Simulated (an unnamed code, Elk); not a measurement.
## CdTe: a sweep of one setting

```
Cd Te
1.0
     0.00000    3.06656    3.06656
     3.06656    0.00000    3.06656
     3.06656    3.06656    0.00000
Cd Te
1 1
Direct
  0.00000 0.00000 0.00000
  0.50000 0.50000 0.50000
```

Atoms are numbered in the order listed.

The cell is the one relaxed in the Materials Project (mp-2388), not relaxed further here; entries there can be hypothetical.

Spin–orbit coupling is left out, though it moves levels of the heavy atoms by tenths of an eV or more.

Sphere radii of the base run: Cd 2.60, Te 2.60 bohr.

Method: Elk 11.2.3 with local patches, DFT, PBE, all-electron APW+lo, Dirac cores, scalar-relativistic bands.

Numerical set-up: a Γ-centred 8×8×8 k mesh, Fermi–Dirac smearing of 0.0544 eV, R·Kmax = 8 on the mean sphere radius, lmax = 10, no spin polarisation; the unnamed code's LAPW agrees with Elk's plain run of this crystal in finding no gap (where the two part, Elk's levels and gaps are left out). One setting is then changed at a time.

```
                              basis extension  free energy less the base's (meV/atom)  Cd1 1s below the Fermi level (eV)  charge in the sphere of Cd1 (e)  loops  basis size at Γ
                              as above (base)                                     0.0                           26506.52                           46.521     17              213
              conduction local orbitals added                                       ?                           26506.50                           46.520     17              341
linearisation energies follow the Fermi level                                       ?                           26506.52                           46.520     17              213
```

Task: Give the missing entry: row "linearisation energies follow the Fermi level", column "free energy less the base's (meV/atom)".

Result: -0.4.

Task: Fill in "free energy less the base's (meV/atom)" for the row "conduction local orbitals added".

Result: -1.6.

Wall-clock with 2 atoms in the input: unnamed code, 14 s, on one thread (processor not recorded). Time covers all that its run computed. The unnamed code was a development build.
